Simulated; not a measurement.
## Calculated 17O NMR of the central transition for CaRh₂O₄

Cell: a structure deposited in the COD whose atoms were relaxed with PBE, the cell held.

Space group Pnma (No. 62); a = 9.0354, b = 3.0340, c = 10.7062 Å.

```csv
site,Wyckoff,site symmetry,x,y,z
Ca,4c,.m.,0.2350,0.2500,0.3387
Rh5,4c,.m.,0.0919,0.2500,0.5983
Rh9,4c,.m.,0.0532,0.2500,0.1165
O13,4c,.m.,0.3056,0.2500,0.6682
O17,4c,.m.,0.3815,0.2500,0.9700
O21,4c,.m.,0.4556,0.2500,0.2139
O25,4c,.m.,0.0906,0.2500,0.9273
```

One atom of each set is listed.

Computed with an electronic-structure code: DFT, PBE, plane waves and PAW, scalar-relativistic, 420 eV cutoff, Γ-centred 3×7×2 k-points, Fermi–Dirac smearing 0.02 eV.

17O has I = 5/2 and Q = -25.58 mb (Pyykkö 2018); at 9.4 T its Larmor frequency is ν₀ = 54.3 MHz. Only the quadrupole interaction is simulated: positions count from each site's isotropic chemical shift, and shift anisotropy, dipolar and J coupling are left out, though they dominate static lines narrower than about 10 kHz.

(1) Give C_Q, η, the quadrupolar product P_Q = |C_Q|(1 + η²/3)^½, the second-order isotropic shift and the breadth of the pattern (static powder) for each O site.

## Answers

(1) 

```
site                                               first shell  C_Q (MHz)     η  P_Q (MHz)  δ_QIS (ppm)  breadth (kHz)
 O13                       3 Rh at 2.06–2.07 Å, 2 Ca at 2.40 Å       4.42  0.40       4.54        -41.9           15.3
 O17                       3 Rh at 2.04–2.06 Å, 2 Ca at 2.32 Å       2.47  0.45       2.56        -13.3           4.96
 O21  3 Rh at 2.00–2.02 Å, 1 Ca at 2.40 Å; also 1 Ca at 2.59 Å       7.86  0.33       8.00         -130           45.9
 O25                            3 Rh at 2.05 Å, 2 Ca at 2.38 Å       2.24  0.16       2.25        -10.3           3.29
```

δ_QIS = −(ν_Q²/30ν₀²)[I(I+1) − 3/4](1 + η²/3) × 10⁶ ppm with ν_Q = 3|C_Q|/[2I(2I−1)]; it falls as 1/B₀² in ppm, and the breadth as 1/B₀ in kHz.

At this cell the PBE pressure is 13 GPa (principal stresses up to 17 GPa in size), so with PBE the cell would grow if it were relaxed. The entry's cell may itself be off. Without spin–orbit coupling (the program notes it for Rh) the gradients can shift by some per cent, and by up to a factor of two, as the program warns.

The run behind this (28 atoms in its input) took 5.1 min of wall time on one thread of Arm Neoverse V1, with a peak memory of 1 GiB. Command: `dft run input.yaml --threads 1 --pin off --max-ram 3072MiB --backend cpu --events-out ev --progress --plain --runs-dir out`. The host was shared, so the time is rough. The program was a development build.
